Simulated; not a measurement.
# LiBH4: checks on the settings of a gradient run

More tests of how the quadrupolar parameters of LiBH4 respond to changes of cell, atoms or settings. The cell is an entry of the Crystallography Open Database (COD) (listed for 535 K). Its positions were relaxed in an earlier run. Planned: a check of algorithm with kind with precision; a check of magnetization with symmetry.

The COD cell was measured well above room temperature, so it is larger than a cold one.

Program: an electronic-structure code. Level of theory: DFT, PBE, plane-wave PAW, default files, scalar-relativistic, as far as a step names no other. These are calculated values, not measurements.

### 1 The structure to begin with

The structure is hexagonal, space group P6_3mc (No. 186). Conventional cell: a = 4.323 Å, b = 4.323 Å, c = 7.037 Å, α = 90.00°, β = 90.00°, γ = 120.00°. Li (site symmetry 3m) has 1 H at 1.85 Å as nearest neighbours. B (site symmetry 3m) has 4 H at 1.22 to 1.23 Å as nearest neighbours. H (site symmetry 3m) has 1 B at 1.22 Å as nearest neighbours. H (site symmetry m) is surrounded by 1 B at 1.23 Å.

Structure file:

```
CELL_PARAMETERS angstrom
4.32280 0.00000 0.00000
-2.16140 3.74365 0.00000
0.00000 0.00000 7.03680
ATOMIC_POSITIONS crystal
Li 0.33333 0.66667 0.11413
Li 0.66667 0.33333 0.61413
B 0.33333 0.66667 0.54998
B 0.66667 0.33333 0.04998
H 0.33333 0.66667 0.37727
H 0.66667 0.33333 0.87727
H 0.17905 0.35810 0.60821
H 0.82095 0.17905 0.10821
H 0.64190 0.82095 0.60821
H 0.82095 0.64190 0.10821
H 0.17905 0.82095 0.60821
H 0.35810 0.17905 0.10821
```

The earlier run gave: gap on the mesh 6.96 eV, largest force 0.009 eV/Å, pressure -0.6 GPa.

The printed gradients, by site:

| site | atoms | first shell | V_zz (10²¹ V/m²) | η | C_Q (MHz) |
| --- | --- | --- | --- | --- | --- |
| Li | 1, 2 | 7 H at 1.85–2.16 Å | 0.11 | 0.00 | -0.111 (⁷Li) |
| B | 3, 4 | 4 H at 1.22–1.23 Å | 0.12 | 0.00 | 0.117 (¹¹B) |
| H5 | 5, 6 | 1 B at 1.22 Å | 2.23 | 0.00 | 0.154 (²H) |
| H7 | 7, 8, 9, 10, … | 1 B at 1.23 Å | 1.71 | 0.15 | 0.118 (²H) |

C_Q = eQV_zz/h, which is 24.18 MHz for Q = 1 b and V_zz = 10²¹ V/m²; η = (V_xx − V_yy)/V_zz. Nuclear quadrupole moments: year-2017 set (Pyykkö).

### 2 A check on settings: scf.algorithm = density_mixing, scf.eigensolver.kind = davidson, basis.precision = f64

Input file input.yaml:

```yaml
crystal:
  lattice:
    - [4.3227980014, 0.0, 0.0]
    - [-2.1613990007, 3.7436528847, 0.0]
    - [0.0, 0.0, 7.0368]
  atoms:
    - { symbol: Li, position: [0.3333333333, 0.6666666667, 0.114127522] }
    - { symbol: Li, position: [0.6666666667, 0.3333333333, 0.614127522] }
    - { symbol: B, position: [0.3333333333, 0.6666666667, 0.5499838473] }
    - { symbol: B, position: [0.6666666667, 0.3333333333, 0.0499838473] }
    - { symbol: H, position: [0.3333333333, 0.6666666667, 0.3772661208] }
    - { symbol: H, position: [0.6666666667, 0.3333333333, 0.8772661208] }
    - { symbol: H, position: [0.1790482991, 0.3580965981, 0.6082075033] }
    - { symbol: H, position: [0.8209517009, 0.1790482991, 0.1082075033] }
    - { symbol: H, position: [0.6419034019, 0.8209517009, 0.6082075033] }
    - { symbol: H, position: [0.8209517009, 0.6419034019, 0.1082075033] }
    - { symbol: H, position: [0.1790482991, 0.8209517009, 0.6082075033] }
    - { symbol: H, position: [0.3580965981, 0.1790482991, 0.1082075033] }
kpoints:
  mp_grid: { grid: [7, 7, 4] }
scf:
  occupations: { method: fermi_dirac, width: 0.02 }
  algorithm: density_mixing
  eigensolver: { kind: davidson }
hamiltonian:
  xc: pbe
  pseudopotentials: { kind: paw }
output:
  forces: true
  stress: true
  populations: true
  efg:
    quadrupole_moments_barn: { Li: -0.0401, B: 0.04059, H: 0.00285783 }
    contact_densities: true
basis:
  precision: f64
```

Run with:

```
$ dft run input.yaml --threads 1 --pin off --max-ram 2560MiB --backend cpu --events-out ev --progress --plain --runs-dir out
```

The program printed:

```text
Warning: RAYON_NUM_THREADS=1 ignored (pool sized by the plan → 1); use --threads N
Engine: dft, aarch64-unknown-linux-gnu
Pseudopotentials: kind: paw
Pseudopotential: Li, paw, valence charge 3, recommended cutoff 420 eV (normal), Li.paw
Pseudopotential: B, paw, valence charge 3, recommended cutoff 420 eV (normal), B.paw
Pseudopotential: H, paw, valence charge 1, recommended cutoff 420 eV (normal), H.paw
Functional definition: PBE
  parameter kappa = 0.804
  parameter beta = 0.06672455060314922
  exchange = pbe_x(kappa = kappa, mu = beta*pi^2/3)
  correlation = pbe_c(beta = beta)
Crystal: 12 atoms, lattice volume = 113.877 Å³
Basis set: ecut = 420 eV, 2249 PW (Γ), exchange–correlation on 60×60×96 points (8 copies of the dense FFT grid, shifted against one another)
Bands: 22, of which v1, the nominal top of the filled ones, is band 10 counted from 1 (9 counted from 0)
Symmetry: 12 space group operations
Space group: P63mc (ITA 186), of the structure as read, at distance tolerance 4.8e-5 Å
k-points: 24 of 196 (time reversal used)
Non-local potential: Li, projectors of the file, l = 0: 3, l = 1: 2, l = 2: 1
Non-local potential: B, projectors of the file, l = 0: 2, l = 1: 2, l = 2: 1
Non-local potential: H, projectors of the file, l = 0: 2, l = 1: 1
PAW form: soft (Blöchl's): semilocal exchange-correlation on the pseudo side does not see the compensation charge
PAW one-centre angular grid: Li, 110 points (default); XC on 64 Gauss nodes
PAW one-centre angular grid: B, 110 points (default); XC on 64 Gauss nodes
PAW one-centre angular grid: H, 110 points (default); XC on 64 Gauss nodes
Initial density: superposition of atomic densities (neutral atoms: chi_scale 0, normalization atom), corrected by the library's trained network
Initial wavefunctions: pseudopotential atomic-orbital guess
Functional: x = pbe(κ = 0.804, μ = 0.2195149727645171), c = pbe(β = 0.06672455060314922)
SCF iter   1: F=—  HF=-851.840771 eV  |F-HF|=—  |Δ(HF+E_count)|=         —  Δρ=1.82e-3  dr2=3.18e-3  ethr=1.77e-3  ⟨swp⟩=11.0  Hψ=3053  notcnv=0
preconditioner: auto → Resta (q_TF=auto, 2.042 Å⁻¹)  ε∞=2.3  [insulator: Δε(μ)=6.956 eV  Ē_g=12.300 eV  σ=0.020 eV  W_gap=1.00  n_scr=22 (ndim 8)  ℏωp=13.9 eV  f_vac=0.079  D(μ)=0.00/eV (n_scr^D=0)  ε∞_Penn≈2.3]
SCF iter   2: F=—  HF=-851.841603 eV  |F-HF|=—  |Δ(HF+E_count)|=   8.32e-4  Δρ=1.01e-3  dr2=1.03e-3  ethr=1.59e-5  ⟨swp⟩=4.5  Hψ=1245  notcnv=0  defer=26
iter 3 solved again at ethr=7.60e-8 eV; its pass at ethr=5.13e-6 eV (dr2=1.52e-5 eV) is discarded
SCF iter   3: F=—  HF=-851.842923 eV  |F-HF|=—  |Δ(HF+E_count)|=   1.32e-3  Δρ=1.25e-4  dr2=1.52e-5  ethr=7.60e-8  ⟨swp⟩=2.8  Hψ=2112  notcnv=0
SCF iter   4: F=—  HF=-851.842889 eV  |F-HF|=—  |Δ(HF+E_count)|=   3.43e-5  Δρ=1.94e-5  dr2=2.64e-7  ethr=7.58e-8  ⟨swp⟩=3.1  Hψ=1140  notcnv=0  defer=1
iter 5 did not close the SCF: its close was put off for the readings that it lacked (scf_convergence_deferred on its scf_iter line)
SCF iter   5: F=-851.842889 eV  HF=-851.842889 eV  |F-HF|=5.28e-8  |Δ(HF+E_count)|=   2.62e-7  Δρ=4.23e-6  dr2=1.67e-8  ethr=1.32e-9  ⟨swp⟩=3.0  Hψ=897  notcnv=0
SCF iter   6: F=-851.842889 eV  HF=-851.842889 eV  |F-HF|=2.73e-9  |Δ(HF+E_count)|=   5.72e-8  Δρ=9.31e-7  dr2=1.54e-9  ethr=8.37e-11  ⟨swp⟩=3.3  Hψ=970  notcnv=0
SCF 1 converged in 6 iterations: F = -851.842889 eV  dr2 = 1.54e-9
  Residual-converged pass: ⟨swp⟩=2.2  Hψ=746  notcnv=0  max |occ|·‖R‖ = 6.4e-6 eV (tolerance 6.7e-6 eV)  dr2=1.58e-9  dr2_onsite=7.25e-11  max |Δocc| = 0.0e0
SCF converged after 6 iterations
Free energy (F): -851.842889 eV
Harris-Foulkes:  -851.842889 eV  (|F-HF|=2.73e-9)
Internal energy: -851.842889 eV  (E = F + TS)
E sigma→0 (E₀):  -851.842889 eV
Fermi energy:    0.489325 eV
--- Per-component energies (eV) ---
  E_band       = -265.913426
  E_kinetic    = 253.563570
  E_local      = -613.190220  (includes V_loc(G=0)·N_el)
  E_nonlocal   = -30.800315
  E_hartree    = 179.496006
  E_xc         = -158.777443
  E_vxc        = -197.831329  (∫ρ·V_xc dr)
  E_paw        = -203.920035  (= ΣΔE_a)
  E_vpaw       = -36.636658  (= ΣTr[D̂ρ^β])
  E_aug_tail   = -0.010401  (compensation charges beyond the density's cutoff)
  E_ewald      = -278.204052
  E_smearing   = -0.000000  (= −TS)
  E_closure    = -0.000000  (closes the sum)
  Σ components = -851.842889   (vs F -851.842889, Δ=0.00e0)
--- Forces (eV/Å), atoms counted from 1 ---
  atom   1  Li     0.00000000    -0.00000000     0.00288992
  atom   2  Li     0.00000000     0.00000000     0.00288992
  atom   3  B     -0.00000000     0.00000000     0.00388204
  atom   4  B     -0.00000000    -0.00000000     0.00388204
  atom   5  H      0.00000000     0.00000000    -0.00897992
  atom   6  H      0.00000000    -0.00000000    -0.00897992
  atom   7  H      0.00000000     0.00305507     0.00074329
  atom   8  H     -0.00264577     0.00152754     0.00074329
  atom   9  H     -0.00264577    -0.00152754     0.00074329
  atom  10  H     -0.00000000    -0.00305507     0.00074329
  atom  11  H      0.00264577    -0.00152754     0.00074329
  atom  12  H      0.00264577     0.00152754     0.00074329
  max |Σ_I F_I| component: 4.38e-5 eV/Å
--- Stress (GPa, compression-positive) ---
       -1.310291       0.000000       0.000000
       -0.000000      -1.310291       0.000000
        0.000000       0.000000       0.843841
  P = ⅓ Tr σ = -0.5922 GPa (-5.922 kbar)
--- PAW observables at the nuclei: V_zz in 10²¹ V/m², potentials from the cell's mean, atoms counted from 1 ---
  atom   1  Li V_zz =    +0.114015   η = 0.0000   by run symmetry: allowed   C_q = -0.1106 MHz
            electrostatic potential = -160.327824 V   contact ρ = 94.280561 e/Å³
  atom   2  Li V_zz =    +0.114015   η = 0.0000   by run symmetry: allowed   C_q = -0.1106 MHz
            electrostatic potential = -160.327824 V   contact ρ = 94.280561 e/Å³
  atom   3  B  V_zz =    +0.118762   η = 0.0000   by run symmetry: allowed   C_q = +0.1166 MHz
            electrostatic potential = -317.624367 V   contact ρ = 485.980149 e/Å³
  atom   4  B  V_zz =    +0.118762   η = 0.0000   by run symmetry: allowed   C_q = +0.1166 MHz
            electrostatic potential = -317.624367 V   contact ρ = 485.980149 e/Å³
  atom   5  H  V_zz =    +2.231875   η = 0.0000   by run symmetry: allowed   C_q = +0.1542 MHz
            electrostatic potential = -35.827857 V   contact ρ = 3.242997 e/Å³
  atom   6  H  V_zz =    +2.231875   η = 0.0000   by run symmetry: allowed   C_q = +0.1542 MHz
            electrostatic potential = -35.827857 V   contact ρ = 3.242997 e/Å³
  atom   7  H  V_zz =    +1.708915   η = 0.1526   by run symmetry: allowed   C_q = +0.1181 MHz
            electrostatic potential = -35.427321 V   contact ρ = 3.130078 e/Å³
  atom   8  H  V_zz =    +1.708915   η = 0.1526   by run symmetry: allowed   C_q = +0.1181 MHz
            electrostatic potential = -35.427321 V   contact ρ = 3.130078 e/Å³
  atom   9  H  V_zz =    +1.708915   η = 0.1526   by run symmetry: allowed   C_q = +0.1181 MHz
            electrostatic potential = -35.427321 V   contact ρ = 3.130078 e/Å³
  atom  10  H  V_zz =    +1.708915   η = 0.1526   by run symmetry: allowed   C_q = +0.1181 MHz
            electrostatic potential = -35.427321 V   contact ρ = 3.130078 e/Å³
  atom  11  H  V_zz =    +1.708915   η = 0.1526   by run symmetry: allowed   C_q = +0.1181 MHz
            electrostatic potential = -35.427321 V   contact ρ = 3.130078 e/Å³
  atom  12  H  V_zz =    +1.708915   η = 0.1526   by run symmetry: allowed   C_q = +0.1181 MHz
            electrostatic potential = -35.427321 V   contact ρ = 3.130078 e/Å³
--- Band table (eV; the first three rows and the last of 24) ---
  k-point 0: bands = ["-46.3443", "-46.3441", "-9.4873", "-8.8004", "-4.7947", "-3.0357", "-3.0357", "-3.0018", "-3.0018", "-2.9921", "4.1472", "4.5015", "5.2754", "5.2754", "5.5431", "5.5431", "5.7044", "6.8373", "8.5030", "9.5440", "9.5440", "9.7473"]
  k-point 1: bands = ["-46.3443", "-46.3441", "-9.4055", "-8.9263", "-4.5267", "-3.2633", "-3.0300", "-3.0300", "-3.0061", "-3.0061", "4.3138", "4.5208", "5.2708", "5.2708", "5.4499", "5.4499", "5.6051", "6.4209", "8.9593", "9.9698", "10.0201", "10.0201"]
  k-point 2: bands = ["-46.3442", "-46.3442", "-9.1870", "-9.1870", "-3.8973", "-3.8973", "-3.0175", "-3.0175", "-3.0175", "-3.0175", "4.5215", "4.5215", "5.3146", "5.3146", "5.3146", "5.3146", "5.7750", "5.7750", "9.7438", "9.7438", "11.1518", "11.1518"]
  k-point 23: bands = ["-46.3440", "-46.3440", "-8.5897", "-8.5897", "-4.8011", "-4.8011", "-4.0219", "-4.0219", "-3.1365", "-3.1365", "4.7185", "4.7185", "5.8537", "5.8537", "6.6732", "6.6732", "7.5553", "7.5553", "9.1421", "9.1421", "10.8803", "10.8803"]
--- Löwdin populations: 12 sites ---
  site symbol       q [e]
     0     Li      2.1175
     1     Li      2.1175
     2      B      3.7668
     3      B      3.7668
     4      H      1.0574
     5      H      1.0574
     6      H      1.0000
     7      H      1.0000
     8      H      1.0000
     9      H      1.0000
    10      H      1.0000
    11      H      1.0000
  spilling = 0.005842 (of n_electrons = 20.000000)
```

Wall time 7.6 s (1 thread of Arm Neoverse V2, shared host); peak memory 0.32 GiB.

The run ends with gap on the mesh 6.96 eV, largest force 0.009 eV/Å, pressure -0.6 GPa.

Against step 1 (V_zz in 10²¹ V/m²):

```tsv
site	atoms	V_zz, PBE relaxed	V_zz, new settings	η, PBE relaxed	η, new settings
Li	1, 2	0.11	0.11	0.00	0.00
B	3, 4	0.12	0.12	0.00	0.00
H5	5, 6	2.23	2.23	0.00	0.00
H7	7, 8, 9, …	1.71	1.71	0.15	0.15
```

The sizes of the gradients above 0.15 moved by less than 0.1 % at any site. The free energy stayed within 0.1 meV/atom.

(Continued in part 2 of 2.)
